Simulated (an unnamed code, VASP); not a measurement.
## One calculation of MgO2, two programs

```
Mg O
1.0
     4.82861    0.00000    0.00000
     0.00000    4.82861    0.00000
     0.00000    0.00000    4.82861
Mg O
4 8
Cartesian
  0.0000 0.0000 0.0000
  2.4143 0.0000 2.4143
  2.4143 2.4143 0.0000
  0.0000 2.4143 2.4143
  2.8461 4.3968 0.4318
  4.3968 0.4318 2.8461
  0.4318 2.8461 4.3968
  1.9825 1.9825 1.9825
  2.8461 2.8461 2.8461
  4.3968 1.9825 0.4318
  0.4318 4.3968 1.9825
  1.9825 0.4318 4.3968
```

The cell is a database's computed one.

Alike in both runs: task relaxation of cell and atoms; functional PBEsol; dispersion D3(BJ); k mesh 6 × 6 × 6; occupations fermi-dirac, width 0.05 eV; no spin polarisation.

|  | VASP | unnamed code |
| --- | --- | --- |
| version | VASP 6.6.1 | unnamed code |
| potentials or method | VASP PAW PBE potentials, release 64 (Mg, O) | unnamed-code PAW |
| plane-wave cutoff (eV) | 600 | 420 |
| valence electrons in the cell | 56 | 88 |

The unnamed code gave:

| Item | Value |
| --- | --- |
| relaxed volume (Å³/atom) | 9.27 |
| relaxed cell length with the largest relative difference (Å) | 4.809 |
| energy change over the relaxation (meV/atom) | -2 |

Question: What did VASP give for the same quantities?

Answer: Relaxed volume (Å³/atom): 9.23; relaxed cell length with the largest relative difference (Å): 4.802; energy change over the relaxation (meV/atom): -1.

The two sets of potentials don't hold the same shells in valence.

Caveats: the PAW data sets were made with another functional, which shifts forces and pressure a little (VASP); the plane-wave basis is chosen anew once the cell has moved, so the energies of steps on either side of that aren't comparable (unnamed code); the pressure holds a Pulay correction of +1.0 GPa for the finite cutoff (unnamed code); the PAW data sets come from PBE, with cores solved anew for the run's functional, which leaves a small shift of forces and pressure (unnamed code). A k mesh can miss the band edges.

Run times:

|  | VASP | unnamed code |
| --- | --- | --- |
| wall time | not given | 15 s |
| run on | 1 core | 4 threads |
| processor | Intel Xeon 6975P-C (Granite Rapids) | Arm Neoverse V1 |
| launch command | `mpirun -np 1 vasp_std > vasp.out` | `dft run input.yaml --threads 4 --pin off --max-ram 11264MiB --backend cpu --events-out ev --progress --plain --runs-dir out` |

Each run was timed once on a host shared with other jobs, which can slow it. The unnamed code's time covers its whole relaxation, of 6 steps. The unnamed code was a development build. These times show the scale of the cost.
